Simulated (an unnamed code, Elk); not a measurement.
ThAs: Fourier components of the all-electron density

```
CELL_PARAMETERS angstrom
0.00000 2.98600 2.98600
2.98600 0.00000 2.98600
2.98600 2.98600 0.00000
ATOMIC_POSITIONS crystal
Th 0.00000 0.00000 0.00000
As 0.50000 0.50000 0.50000
```

Atoms are numbered in the order listed.

The cell is COD entry 9008741, as deposited and not checked against the literature; nothing was relaxed.

Spin–orbit coupling is left out, though it moves levels of the heavy atoms by tenths of an eV or more.

Computed with Elk 11.2.3 with local patches, DFT, PBE, all-electron APW+lo, Dirac cores, scalar-relativistic bands.

The runs use a Γ-centred 8×8×8 k mesh, Fermi–Dirac smearing of 0.0544 eV, R·Kmax = 8 on the mean sphere radius, lmax = 10, no spin polarisation; local orbitals for empty d or f shells were added to the species files; the unnamed code's LAPW agrees with Elk's plain run of this crystal in finding no gap (where the two part, Elk's levels and gaps are left out).

|F| is in electrons for the cell listed above (2 atoms), for atoms at rest (no thermal factor, no anomalous dispersion); h k l refer to that cell's reciprocal vectors, one member of each set of equal d and |F|.

```json
{"h k l": "0 1 0", "count": "8", "d (Å)": "3.4479", "sin θ/λ (1/Å)": "0.145", "F modulus (e)": "51.10"}
{"h k l": "0 1 1", "count": "6", "d (Å)": "2.9860", "sin θ/λ (1/Å)": "0.167", "F modulus (e)": "?"}
{"h k l": "2 1 1", "count": "12", "d (Å)": "2.1114", "sin θ/λ (1/Å)": "0.237", "F modulus (e)": "96.68"}
{"h k l": "0 1 2", "count": "24", "d (Å)": "1.8006", "sin θ/λ (1/Å)": "0.278", "F modulus (e)": "45.40"}
{"h k l": "2 0 0", "count": "8", "d (Å)": "1.7240", "sin θ/λ (1/Å)": "0.290", "F modulus (e)": "90.61"}
{"h k l": "0 2 2", "count": "6", "d (Å)": "1.4930", "sin θ/λ (1/Å)": "0.335", "F modulus (e)": "?"}
{"h k l": "1 -2 0", "count": "24", "d (Å)": "1.3701", "sin θ/λ (1/Å)": "0.365", "F modulus (e)": "41.73"}
{"h k l": "1 2 3", "count": "24", "d (Å)": "1.3354", "sin θ/λ (1/Å)": "0.374", "F modulus (e)": "?"}
{"h k l": "2 3 3", "count": "24", "d (Å)": "1.2190", "sin θ/λ (1/Å)": "0.410", "F modulus (e)": "78.86"}
{"h k l": "3 1 3", "count": "24", "d (Å)": "1.1493", "sin θ/λ (1/Å)": "0.435", "F modulus (e)": "39.27"}
{"h k l": "0 3 0", "count": "8", "d (Å)": "1.1493", "sin θ/λ (1/Å)": "0.435", "F modulus (e)": "39.31"}
{"h k l": "2 2 4", "count": "12", "d (Å)": "1.0557", "sin θ/λ (1/Å)": "0.474", "F modulus (e)": "73.40"}
{"h k l": "2 -2 -1", "count": "48", "d (Å)": "1.0095", "sin θ/λ (1/Å)": "0.495", "F modulus (e)": "37.47"}
{"h k l": "3 -1 0", "count": "24", "d (Å)": "0.9953", "sin θ/λ (1/Å)": "0.502", "F modulus (e)": "71.07"}
{"h k l": "3 3 0", "count": "6", "d (Å)": "0.9953", "sin θ/λ (1/Å)": "0.502", "F modulus (e)": "71.03"}
{"h k l": "3 4 1", "count": "24", "d (Å)": "0.9443", "sin θ/λ (1/Å)": "0.530", "F modulus (e)": "68.91"}
{"h k l": "4 3 4", "count": "24", "d (Å)": "0.9107", "sin θ/λ (1/Å)": "0.549", "F modulus (e)": "36.00"}
{"h k l": "0 2 4", "count": "24", "d (Å)": "0.9003", "sin θ/λ (1/Å)": "0.555", "F modulus (e)": "66.95"}
{"h k l": "4 0 0", "count": "8", "d (Å)": "0.8620", "sin θ/λ (1/Å)": "0.580", "F modulus (e)": "65.15"}
{"h k l": "5 2 2", "count": "24", "d (Å)": "0.8362", "sin θ/λ (1/Å)": "0.598", "F modulus (e)": "34.73"}
```

Problem. Fill in the row 1 2 3.

Solution. |F| = 82.15 e.

Problem. Fill in the row 0 2 2.

Solution. |F| = 86.03 e.

Problem. Fill in the row 0 1 1.

Solution. |F| = 105.48 e.

Problem. What is F(000)?

Solution. The number of electrons in the cell, 123.

Wall time with 2 atoms in the input: unnamed code, 18 s on one thread (processor not recorded). The unnamed code was a development build.
